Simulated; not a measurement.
The calculation used DFT PBE, scalar-relativistic, plane waves, PAW. Settings: cutoff 420 eV, Γ-centred meshes spaced at most about 0.3 Å⁻¹, and about 0.25 Å⁻¹ or finer for metals (2π included), Gaussian smearing. No spin polarisation.

These are static total energies at zero pressure.

Problem. Which of these relaxed structures of Tl₂Te is the lowest in energy?
A.

```
Tl Te
1.0
     4.57498    0.00000    0.00000
    -2.28749    3.96205    0.00000
     0.00000    0.00000   13.78161
Tl Te
4 2
Direct
  0.33333 0.66667 0.61189
  0.66667 0.33333 0.11189
  0.33333 0.66667 0.88811
  0.66667 0.33333 0.38811
  0.33333 0.66667 0.25000
  0.66667 0.33333 0.75000
```

B.

```
Tl Te
1.0
     0.00000    3.97105    3.97105
     3.97105    0.00000    3.97105
     3.97105    3.97105    0.00000
Tl Te
2 1
Cartesian
  1.9855 1.9855 1.9855
  5.9566 5.9566 5.9566
  3.9710 3.9710 3.9710
```

C.

```
Tl Te
1.0
     4.85306    0.00000    0.00000
    -2.42653    4.20287    0.00000
     0.00000    0.00000    5.68134
Tl Te
2 1
Direct
  0.66667 0.33333 0.79584
  0.33333 0.66667 0.20416
  0.00000 0.00000 0.50000
```

D.

```
Tl Te
1.0
     3.38983    0.00000    0.00000
    -1.69491    2.93567    0.00000
     0.00000    0.00000    9.90253
Tl Te
2 1
Direct
  0.00000 0.00000 0.17088
  0.00000 0.00000 0.82912
  0.00000 0.00000 0.50000
```

Solution. C. The next of these, A, lies 14 meV/atom higher. Forms: C P-3m1; A anti-2H molybdenite type, P6_3/mmc; B anti-fluorite type, Fm-3m; D P6/mmm. Counting Te atoms around Tl (those within 1.25 times the shortest such distance or 1.15 times the sum of covalent radii; the shortest distance is added where it is long for a bond): C has Tl 3; A has Tl 3; B has Tl 4 from 3.4 Å; D has Tl 1. All come from invented guesses. The lowest form computed isn't among them: it has space group C2/c (No. 15), 36.2 Å³/atom, is reached from a Materials Project cell and lies 16 meV/atom below the best shown.

The k mesh leaves some 4 meV/atom of noise in the energy of each metallic cell. Weakly bound directions are ill-defined at this level, which has no dispersion term (P6_3/mmc), and this can change margins and order among such cells. Spin–orbit coupling, which can matter for Te and Tl, is left out. Cells relaxed within their symmetry can be saddle points. Some candidate types were left out of the draw beforehand, so a known form may be missing.
